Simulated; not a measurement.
Input for the program (plane-wave DFT, PAW):

```yaml
crystal:
  lattice:
    - [8.8213296355, -2.3667975375, -0.004815477]
    - [8.8213296355, 2.3667975375, -0.004815477]
    - [-2.8774502616, 0.0, 7.0137471722]
  atoms:
    - { symbol: Ba, position: [0.1418528629, 0.1418528629, 0.5908481569] }
    - { symbol: Ba, position: [0.8581471371, 0.8581471371, 0.4091518431] }
    - { symbol: Ba, position: [0.0, 0.0, 0.0] }
    - { symbol: Cd, position: [0.3306004095, 0.3306004095, 0.0327705712] }
    - { symbol: Cd, position: [0.6693995905, 0.6693995905, 0.9672294288] }
    - { symbol: Sb, position: [0.2096522348, 0.2096522348, 0.201202865] }
    - { symbol: Sb, position: [0.7903477652, 0.7903477652, 0.798797135] }
    - { symbol: Sb, position: [0.4983553944, 0.4983553944, 0.3133593067] }
    - { symbol: Sb, position: [0.5016446056, 0.5016446056, 0.6866406933] }
basis:
  ecutwfc: 420
kpoints:
  mp_grid: { grid: [8, 8, 6] }
hamiltonian:
  xc: pbe
scf:
  occupations: { method: gaussian, width: 0.1 }
output:
  forces: true
  stress: true
  eigenvalues: true
```

Command:
```bash
dft run input.yaml --threads 2 --pin off --max-ram 3584MiB --backend cpu --events-out ev --progress --plain --runs-dir out
```

These are results of DFT PBE, scalar-relativistic, plane waves, PAW, not measurements.

Part of what the program printed, abridged:

```
Pseudopotentials: kind: paw
Pseudopotential: Ba, paw, valence charge 10, recommended cutoff 420 eV (normal)
Pseudopotential: Cd, paw, valence charge 20, recommended cutoff 420 eV (normal)
Pseudopotential: Sb, paw, valence charge 15, recommended cutoff 420 eV (normal)
Functional definition: PBE
Crystal: 9 atoms, lattice volume = 292.805 Å³
Basis set: ecut = 420 eV, 5693 PW (Γ), exchange–correlation on 128×128×108 points (8 copies of the dense FFT grid, shifted against one another)
Bands: 78, of which v1, the nominal top of the filled ones, is band 65 counted from 1 (64 counted from 0)
Symmetry: 4 space group operations
Space group: C2/m (ITA 12), of the structure as read, at distance tolerance 6.6e-5 Å
k-points: 114 of 384
Initial density: superposition of atomic densities (neutral atoms: chi_scale 0, normalization atom), corrected by the library's trained network
Initial wavefunctions: pseudopotential atomic-orbital guess
Functional: x = pbe(κ = 0.804, μ = 0.21951497), c = pbe(β = 0.06672455)
SCF iter   1: F=—  HF=-60302.295559 eV  |F-HF|=—  |Δ(HF+E_count)|=         —  Δρ=1.25e-3  dr2=7.76e-3  ethr=1.77e-3  ⟨swp⟩=9.7  Hψ=42885  notcnv=0  defer=5
SCF iter   2: F=—  HF=-60302.300182 eV  |F-HF|=—  |Δ(HF+E_count)|=   4.62e-3  Δρ=1.08e-3  dr2=1.49e-2  ethr=5.97e-6  ⟨swp⟩=3.0  Hψ=21343  notcnv=0  defer=10
SCF iter   3: F=—  HF=-60302.296253 eV  |F-HF|=—  |Δ(HF+E_count)|=   3.93e-3  Δρ=4.27e-4  dr2=6.91e-4  ethr=5.97e-6  ⟨swp⟩=2.0  Hψ=13620  notcnv=0  defer=10
SCF iter   4: F=—  HF=-60302.296456 eV  |F-HF|=—  |Δ(HF+E_count)|=   2.04e-4  Δρ=9.02e-5  dr2=4.28e-5  ethr=5.32e-7  ⟨swp⟩=2.1  Hψ=15392  notcnv=0  defer=10
SCF iter   5: F=—  HF=-60302.296554 eV  |F-HF|=—  |Δ(HF+E_count)|=   9.75e-5  Δρ=5.00e-5  dr2=1.59e-5  ethr=3.29e-8  ⟨swp⟩=2.0  Hψ=14537  notcnv=0  defer=10
SCF iter   6: F=—  HF=-60302.296555 eV  |F-HF|=—  |Δ(HF+E_count)|=   1.31e-6  Δρ=2.14e-5  dr2=3.19e-6  ethr=1.22e-8  ⟨swp⟩=2.0  Hψ=12795  notcnv=0  defer=10
SCF iter   7: F=—  HF=-60302.296555 eV  |F-HF|=—  |Δ(HF+E_count)|=   6.74e-8  Δρ=7.55e-6  dr2=2.22e-7  ethr=2.46e-9  ⟨swp⟩=2.0  Hψ=12864  notcnv=0  defer=10
SCF iter   8: F=-60302.296555 eV  HF=-60302.296555 eV  |F-HF|=3.27e-8  |Δ(HF+E_count)|=   3.99e-8  Δρ=4.01e-6  dr2=5.82e-8  ethr=7.69e-11  ⟨swp⟩=11.6  Hψ=50882  notcnv=0
SCF 1 converged in 8 iterations: F = -60302.296555 eV  dr2 = 5.82e-8
SCF converged after 8 iterations
Free energy (F): -60302.296555 eV
Harris-Foulkes:  -60302.296555 eV  (|F-HF|=3.27e-8)
Internal energy: -60302.291659 eV  (E = F + TS)
E sigma→0 (E₀):  -60302.294107 eV
Entropy (-TS):   -0.004896 eV (-0.544 meV/atom)
Fermi energy:    9.789234 eV
--- Per-component energies (eV) ---
  E_band       = -1719.225767
  E_kinetic    = 2354.962434
  E_local      = -17004.480790  (includes V_loc(G=0)·N_el)
  E_nonlocal   = 1688.157682
  E_hartree    = 7828.753095
  E_xc         = -1418.174963
  E_vxc        = -1244.570831  (∫ρ·V_xc dr)
  E_paw        = -42148.132026  (= ΣΔE_a)
  E_vpaw       = -3170.781467  (= ΣTr[D̂ρ^β])
  E_aug_tail   = 0.000015  (compensation charges beyond the density's cutoff)
  E_ewald      = -11603.377107
  E_smearing   = -0.004896  (= −TS)
--- Forces (eV/Å), atoms counted from 1 ---
  atom   1  Ba     0.00075691     0.00000000    -0.05248024
  atom   2  Ba    -0.00075691     0.00000000     0.05248024
  atom   3  Ba     0.00000000     0.00000000     0.00000000
  atom   4  Cd     0.28408568     0.00000000    -0.11878797
  atom   5  Cd    -0.28408568     0.00000000     0.11878797
  atom   6  Sb    -0.39784170     0.00000000     0.18928504
  atom   7  Sb     0.39784170     0.00000000    -0.18928504
  atom   8  Sb     0.05027354     0.00000000    -0.03158341
  atom   9  Sb    -0.05027354     0.00000000     0.03158341
--- Stress (GPa, compression-positive) ---
        3.708724       0.000000      -0.048803
        0.000000       4.549982       0.000000
       -0.048803       0.000000       4.216504
  P = ⅓ Tr σ = 4.1584 GPa (41.584 kbar)
--- Band table (eV; the first three rows and the last of 114) ---
  k-point 0: bands = ["-92.9165", "-92.9164", "-53.9850", "-53.9839", "-53.9622", "-53.9620", "-53.9611", "-53.9601", "-18.7918", "-18.6883", "-18.6451", "-18.6158", "-18.5838", "-18.5741", "-18.5088", "-18.5062", "-18.5019", "-18.4887", "-18.2724", "-18.2683", "-18.2630", "-18.2611", "-18.2446", "-18.2442", "-18.2316", "-18.2301", "-18.2249", "-18.2249", "-17.9334", "-17.9152", "-17.7932", "-3.5034", "-3.4742", "-3.2650", "-3.2444", "-3.1873", "-3.1543", "-3.1251", "-3.1062", "-3.0372", "-0.3266", "0.2945", "0.4120", "0.8725", "1.0135", "1.0465", "1.1055", "1.1477", "1.1800", "1.2386", "1.3356", "1.5224", "2.1819", "2.4838", "5.8185", "5.9418", "6.3429", "8.1282", "8.1686", "8.2539", "8.564 ...
  k-point 1: bands = ["-92.9165", "-92.9164", "-53.9850", "-53.9839", "-53.9622", "-53.9620", "-53.9611", "-53.9601", "-18.7914", "-18.6883", "-18.6450", "-18.6158", "-18.5845", "-18.5742", "-18.5088", "-18.5057", "-18.5019", "-18.4890", "-18.2723", "-18.2683", "-18.2629", "-18.2612", "-18.2446", "-18.2442", "-18.2325", "-18.2293", "-18.2250", "-18.2248", "-17.9329", "-17.9157", "-17.7933", "-3.5525", "-3.4301", "-3.2929", "-3.2057", "-3.1830", "-3.1556", "-3.1191", "-3.1092", "-3.0614", "-0.2471", "0.3052", "0.4187", "0.8732", "1.0134", "1.0468", "1.1063", "1.1482", "1.1798", "1.2391", "1.3357", "1.4712", "2.1663", "2.3767", "5.7742", "6.0962", "6.5652", "8.0495", "8.1242", "8.2250", "8.226 ...
  k-point 2: bands = ["-92.9165", "-92.9164", "-53.9850", "-53.9839", "-53.9622", "-53.9620", "-53.9611", "-53.9601", "-18.7906", "-18.6882", "-18.6448", "-18.6159", "-18.5857", "-18.5744", "-18.5088", "-18.5047", "-18.5019", "-18.4896", "-18.2720", "-18.2684", "-18.2627", "-18.2614", "-18.2446", "-18.2442", "-18.2334", "-18.2284", "-18.2250", "-18.2246", "-17.9319", "-17.9167", "-17.7936", "-3.5841", "-3.4127", "-3.3190", "-3.1756", "-3.1725", "-3.1585", "-3.1186", "-3.1167", "-3.0742", "-0.0740", "0.3372", "0.4283", "0.8852", "1.0132", "1.0474", "1.1117", "1.1492", "1.1795", "1.2400", "1.3200", "1.3358", "2.1114", "2.2160", "5.7970", "6.2692", "7.1206", "7.6773", "7.9976", "8.1684", "8.242 ...
  k-point 113: bands = ["-92.9165", "-92.9164", "-53.9850", "-53.9839", "-53.9622", "-53.9620", "-53.9611", "-53.9601", "-18.7902", "-18.6882", "-18.6447", "-18.6159", "-18.5864", "-18.5745", "-18.5088", "-18.5041", "-18.5019", "-18.4900", "-18.2718", "-18.2687", "-18.2625", "-18.2616", "-18.2446", "-18.2442", "-18.2314", "-18.2302", "-18.2250", "-18.2249", "-17.9254", "-17.9225", "-17.7942", "-3.5974", "-3.3685", "-3.2902", "-3.2689", "-3.1778", "-3.1480", "-3.1253", "-3.1218", "-3.0482", "0.0278", "0.2549", "0.5489", "0.7921", "1.0194", "1.0483", "1.1159", "1.1526", "1.1837", "1.2320", "1.3254", "1.5470", "1.7739", "2.2139", "5.7914", "6.2101", "7.3659", "7.8605", "8.0978", "8.2353", "8.41 ...
```

The calculation finished and met its thresholds.

Time: 2.4 min on 2 threads of Arm Neoverse N1, on a shared host, peak memory 1.9 GiB.